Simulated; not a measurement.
# Gradients around a point defect in MoS2 with Se replacing S

Defect: Se replacing S, neutral cell, 54 atoms; a supercell of MoS2 (space group P6_3/mmc) built from a COD entry, with the ions relaxed around the defect (PBE).

```
Mo Se S
1.0
     9.50700    0.00000    0.00000
    -4.75350    8.23330    0.00000
     0.00000    0.00000   12.32400
Mo Se S
18 1 35
Direct
  0.11111 0.22222 0.24965
  0.11105 0.55563 0.24949
  0.11105 0.88876 0.24949
  0.44458 0.22229 0.24949
  0.44458 0.55563 0.24949
  0.44444 0.88889 0.24957
  0.77771 0.22229 0.24949
  0.77778 0.55556 0.24960
  0.77771 0.88876 0.24949
  0.22334 0.11000 0.75055
  0.22334 0.44667 0.75055
  0.22218 0.77776 0.75145
  0.55558 0.11115 0.75145
  0.55567 0.44450 0.75101
  0.55558 0.77776 0.75145
  0.88666 0.11000 0.75055
  0.88883 0.44450 0.75101
  0.88883 0.77767 0.75101
  0.11111 0.22222 0.61080
  0.11109 0.55678 0.62427
  0.11109 0.88764 0.62427
  0.44569 0.22225 0.62427
  0.44569 0.55678 0.62427
  0.44444 0.88889 0.62474
  0.77656 0.22225 0.62427
  0.77778 0.55556 0.62428
  0.77656 0.88764 0.62427
  0.22218 0.11115 0.12285
  0.22218 0.44437 0.12285
  0.22225 0.77779 0.12279
  0.55554 0.11109 0.12279
  0.55563 0.44448 0.12281
  0.55554 0.77779 0.12279
  0.88897 0.11115 0.12285
  0.88885 0.44448 0.12281
  0.88885 0.77770 0.12281
  0.11111 0.22222 0.87503
  0.11094 0.55542 0.87789
  0.11094 0.88885 0.87789
  0.44449 0.22240 0.87789
  0.44449 0.55542 0.87789
  0.44444 0.88889 0.87819
  0.77791 0.22240 0.87789
  0.77778 0.55556 0.87774
  0.77791 0.88885 0.87789
  0.22245 0.11088 0.37608
  0.22245 0.44491 0.37608
  0.22220 0.77777 0.37629
  0.55557 0.11113 0.37629
  0.55562 0.44448 0.37632
  0.55557 0.77777 0.37629
  0.88842 0.11088 0.37608
  0.88886 0.44448 0.37632
  0.88886 0.77771 0.37632
```

Sites (sets of like atoms) are named by element and the number of their first atom in this list.

The defect sits at fractional position (0.1111, 0.2222, 0.6108).

Method: Kohn–Sham DFT, PBE, plane waves and PAW, scalar-relativistic, 420 eV cutoff, Γ-centred 3×3×2 k-points, Fermi–Dirac smearing 0.01 eV.

C_Q = eQV_zz/h, which is 24.18 MHz for Q = 1 b and V_zz = 10²¹ V/m²; η = (V_xx − V_yy)/V_zz.

Moments used: Q(95Mo) = -22.00 mb; Q(33S) = -69.40 mb. A dash for C_Q marks nuclei without such a moment.

The last gradient column comes from a run on the pure host: its own cell of 6 atoms at the same lattice, PBE, 12×12×3 k-points, ions relaxed with PBE. Small differences can come from the two k-meshes.

**Question.** List the sites by distance from the defect with their parameters.

**Answer.** The run is not spin-polarised.

| site | atoms alike | distance (Å) | to the next image (Å) | V_zz (10²¹ V/m²) | η | C_Q (MHz) | V_zz (η) in the pure host |
| --- | --- | --- | --- | --- | --- | --- | --- |
| Se | 1 | 0.00 | 9.51 | -8.13 | 0.00 | – | S -5.30 (0.00) |
| Mo10 | 3 | 2.53 | 8.14 | -7.33 | 0.05 | 3.90 | -7.62 (0.00) |
| S20 | 6 | 3.19 | 6.33 | -5.38 | 0.05 | 9.03 | -5.30 (0.00) |
| S37 | 1 | 3.26 | 9.07 | -5.50 | 0.00 | 9.23 | -5.30 (0.00) |
| S46 | 3 | 3.42 | 8.48 | -5.18 | 0.01 | 8.69 | -5.30 (0.00) |
| Mo14 | 3 | 4.05 | 6.82 | -7.53 | 0.05 | 4.01 | -7.62 (0.00) |
| Mo6 | 2 | 7.07 | 7.07 | -7.65 | 0.00 | 4.07 | -7.62 (0.00) |
| S30 | 3 | 7.72 | 7.72 | -5.30 | 0.01 | 8.89 | -5.30 (0.00) |

The nearest sites are listed, then the nearest (where missing) and the farthest of each element: 8 of 20 sites, with |V_zz| up to 7.63 on the others.

Against the pure host, among the host's own atoms, the gradient tensor moves most on Mo10 at 2.53 Å, by 1.03 along its most changed direction (V_zz from -7.62 to -7.33); on S30, the farthest listed (7.72 Å), it moves by 0.02.

The impurity has 3 Mo at 2.53 Å.

The defect repeats with the cell of 54 atoms, so it feels its images. Mo6 and S30 lie about as near to a second image as to the first, so V_zz and η there (zeros too) aren't those beside a lone defect. The relaxation keeps the site symmetry 3m of the start, so the impurity can move only along its axis; a start off the site could end lower. Without spin–orbit coupling (the program notes it for Mo) the gradients can shift by some per cent, and by up to a factor of two as the program warns.

The relaxation (5 steps) took 2.2 min of wall time (8.5 min of CPU time) and 6.2 GiB at its peak, on 4 threads of AMD EPYC 9R45 96-Core Processor (Zen 5) (x86_64; 16 cores open to the job, memory cap 8.0 GiB, no GPU), a shared host with a load of 0.7 a core.
